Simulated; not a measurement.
# HgS under changes of volume

One of the cells (21.736 Å³/atom); the others are scaled copies at fixed shape and fractional positions:

```xyz
2
Lattice="0.0000 2.7908 2.7908 2.7908 0.0000 2.7908 2.7908 2.7908 0.0000" Properties=species:S:1:pos:R:3 pbc="T T T"
Hg    0.0000    0.0000    0.0000
S     2.7908    2.7908    2.7908
```

Measurements of this composition are mostly on another form, of space group No. 152.

```yaml
Program: an electronic-structure code
Functional: BPBE
Potentials_or_basis: built-in PAW
Cutoff: "420 eV (not typed: the program's choice for these potentials)"
k_mesh: 8 × 8 × 8
Occupations: fermi-dirac, width 0.05 eV
Spin: no spin polarisation
```

```csv
volume (Å³/atom),energy over the lowest point (meV/atom),pressure (GPa)
20.431,11.39,3.8
20.866,3.48,2.1
21.301,0.00,0.6
21.736,0.44,-0.8
22.170,4.33,-2.0
22.605,?,?
23.040,20.89,-4.0
```

Q: What does the run at 22.605 Å³/atom give?

A: Energy over the lowest point 11.27 meV/atom; pressure -3.1 GPa.

Worked out: A Birch-Murnaghan fit of order 3 (a polynomial in V^(-2/3)) to the other rows has its minimum at 21.46 Å³/atom with B0 = V·E''(V) = 68 GPa and B' = 5.2. It gives 11.26 meV/atom at 22.605 Å³/atom, against the run's 11.27, and -dE/dV = -3.1 GPa, against -3.1.

Energies are extrapolated to zero smearing.

Caveats: the PAW data sets come from PBE, with cores solved anew for the run's functional, which leaves a small shift of forces and pressure.

Cost: 7 timed runs behind this (BPBE single point; inputs of 2 atoms) took 0.82 to 1.1 s of wall time each (median 1 s), on 2 threads of Arm Neoverse V1. Launch command: `dft run input.yaml --threads 2 --pin off --max-ram 5120MiB --backend cpu --events-out ev --progress --plain --runs-dir out`. The hosts were shared, and the program was a development build.
